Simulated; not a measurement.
# Property card for TiPd3

The calculation used DFT PBEsol, scalar-relativistic, plane waves, PAW.

Cutoff 420 eV; k points 12×12×12 on the computed 4-atom cell (Γ-centred); Gaussian smearing, width 0.10 eV; no spin polarisation.

The structure is relaxed at this level of theory with its symmetry kept. Whether it is the stable form of this composition wasn't checked.

```
CELL_PARAMETERS angstrom
3.86724 0.00000 0.00000
0.00000 3.86724 0.00000
0.00000 0.00000 3.86724
ATOMIC_POSITIONS crystal
Ti 0.00000 0.00000 0.00000
Pd 0.00000 0.50000 0.50000
Pd 0.50000 0.00000 0.50000
Pd 0.50000 0.50000 0.00000
```

Task: Formation energy from the elements' standard states (uncorrected)?

Result: -0.679 eV/atom.

Task: Density of states at the Fermi level?

Result: 1.01 states/eV per cell.

Task: Löwdin character within 0.5 eV of the Fermi level?

Result: Ti 3d 72 %, Pd 4d 17 %, unprojected 10 %.

Task: Bulk modulus?

Result: 208 GPa.

Task: Its pressure derivative?

Result: 5.0.

Task: Bader charges (e)?

Result: Ti (1 in the cell) 1.48, Pd (3 in the cell) -0.49.

Cost: 6 runs of about 2 core-minutes in all, on Arm Neoverse V2 (shared hosts).